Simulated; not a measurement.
The system is Cs2CdCl4.

```
Cs Cd Cl
1.0
    -2.63000    2.63000    8.44000
     2.63000   -2.63000    8.44000
     2.63000    2.63000   -8.44000
Cs Cd Cl
2 1 4
Cartesian
  0.0000 0.0000 10.8538
  0.0000 0.0000 6.0262
  0.0000 0.0000 0.0000
  2.6300 0.0000 0.0000
  0.0000 2.6300 0.0000
  0.0000 0.0000 14.3649
  0.0000 0.0000 2.5151
```

Program: an electronic-structure code. Alike in all runs: task band structure; potentials or basis all-electron LAPW, scalar-relativistic; no spin polarisation; cell as given; k mesh 7 × 7 × 7; cutoff (eV) 238; smearing fermi-dirac 0.05 eV; basis error allowed 0.002 eV/atom.

**Question.** Order these runs on this cell by their band gap on the k mesh, lowest first.
A. level LDA
B. level r2SCAN
C. level PBEsol

**Answer.** A (3.18 eV), C (3.36 eV), B (4.14 eV).

Caveats: spin-orbit coupling is left out, which moves the levels of the heavy elements; the mesh misses the band edges, which the band path finds closer together.

Runs at the PBE level aren't shown here.

Wall time of the runs with 7 atoms in the input: LDA band structure, 56 s; PBEsol band structure, 57 s; r2SCAN band structure, 58 s. They ran on 4 threads of Arm Neoverse V2. Each time covers all that its run computed. The hosts were shared with other jobs. The program was a development build.
